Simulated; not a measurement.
## CuHO, one structure, two calculations

Cell: an entry of the Crystallography Open Database (COD), ions relaxed with PBE at fixed cell.

```
Cu H O
1.0
     5.69990    0.00000    0.00000
    -0.02469    5.87575    0.00000
    -0.36163   -0.16023    8.05650
Cu H O
8 8 8
Direct
  0.53220 0.74281 0.37651
  0.26097 0.99139 0.13483
  0.25481 0.51014 0.11685
  0.02961 0.74871 0.37828
  0.76187 0.99459 0.63067
  0.48743 0.75586 0.86983
  0.25652 0.50108 0.61623
  0.98342 0.75408 0.87505
  0.67820 0.01352 0.18568
  0.52950 0.34056 0.43057
  0.97226 0.35874 0.29467
  0.66288 0.48854 0.06094
  0.17651 0.01713 0.58741
  0.48353 0.15640 0.81187
  0.95451 0.14485 0.96009
  0.84797 0.48252 0.66796
  0.96236 0.00583 0.02491
  0.54589 0.01876 0.26007
  0.51987 0.48180 0.98802
  0.97222 0.49742 0.22956
  0.03594 0.01507 0.51168
  0.47613 0.02036 0.73913
  0.53709 0.47587 0.50409
  0.98979 0.48733 0.74211
```

Atoms are numbered from 1 in the order listed; like atoms form one site, named after its first atom.

First run. The numbers come from a DFT calculation (PBE, plane waves and PAW, scalar-relativistic, 420 eV cutoff, Γ-centred 4×4×3 k-points, Fermi–Dirac smearing 0.02 eV).

```
site  atom  V_zz (10²¹ V/m²)     η
 Cu1     1             -4.45  0.26
 Cu2     2             -4.75  0.23
 Cu3     3             -4.86  0.28
 Cu4     4             -4.64  0.12
 Cu5     5             -4.74  0.41
 Cu6     6             -4.47  0.15
 Cu7     7             -4.91  0.43
 Cu8     8             -4.41  0.22
 H10    10              3.79  0.02
 H13    13              3.58  0.03
 O17    17              9.74  0.37
 O19    19              9.34  0.43
 O20    20              9.81  0.34
 O24    24              9.17  0.70
```

Second run. The same atoms and settings, except that the functional is r2SCAN and the cutoff is 500 eV.

(1) What does the second run give?

Answers

(1) 

| site | atom | V_zz | η | change of V_zz |
| --- | --- | --- | --- | --- |
| Cu1 | 1 | -6.84 | 0.17 | -2.39 |
| Cu2 | 2 | -7.16 | 0.15 | -2.41 |
| Cu3 | 3 | -7.27 | 0.19 | -2.41 |
| Cu4 | 4 | -7.00 | 0.07 | -2.36 |
| Cu5 | 5 | -7.29 | 0.27 | -2.55 |
| Cu6 | 6 | -6.83 | 0.10 | -2.36 |
| Cu7 | 7 | -7.47 | 0.29 | -2.56 |
| Cu8 | 8 | -6.79 | 0.15 | -2.38 |
| H10 | 10 | 3.72 | 0.02 | -0.07 |
| H13 | 13 | 3.50 | 0.03 | -0.08 |
| O17 | 17 | 10.33 | 0.33 | +0.59 |
| O19 | 19 | 9.83 | 0.39 | +0.49 |
| O20 | 20 | 10.39 | 0.30 | +0.58 |
| O24 | 24 | 9.70 | 0.62 | +0.53 |

The largest change of V_zz is on Cu7, from -4.91 to -7.47. In per cent, |V_zz| changes by +50 to +54 on Cu, -2 on H, +5 to +6 on O (all sites that start above 0.5). The table leaves out 10 of the 24 sites, with |V_zz| up to 10.29; their tensors move by 0.63 at most along any direction. The statements above cover all sites.

Semilocal functionals underestimate gradients at Cu(I) with two or three neighbours, in Cu₂O by a fifth to nearly a half.
For the second run: At this cell the principal stresses reach 5 GPa in size with r2SCAN, which can matter for small gradients. The largest force is 0.4 eV/Å, so the atoms aren't at the calculated equilibrium and relaxing them would move these values.

Time and hardware: of two timed runs behind this (inputs of 24 atoms), the shorter took 3.2 min of wall time and the longer 5.7 min, on 2 threads of Arm Neoverse V2. Launch command: `dft run input.yaml --threads 2 --pin off --max-ram 5120MiB --backend cpu --events-out ev --progress --plain --runs-dir out`. The hosts were shared with other jobs. The program was a development build.
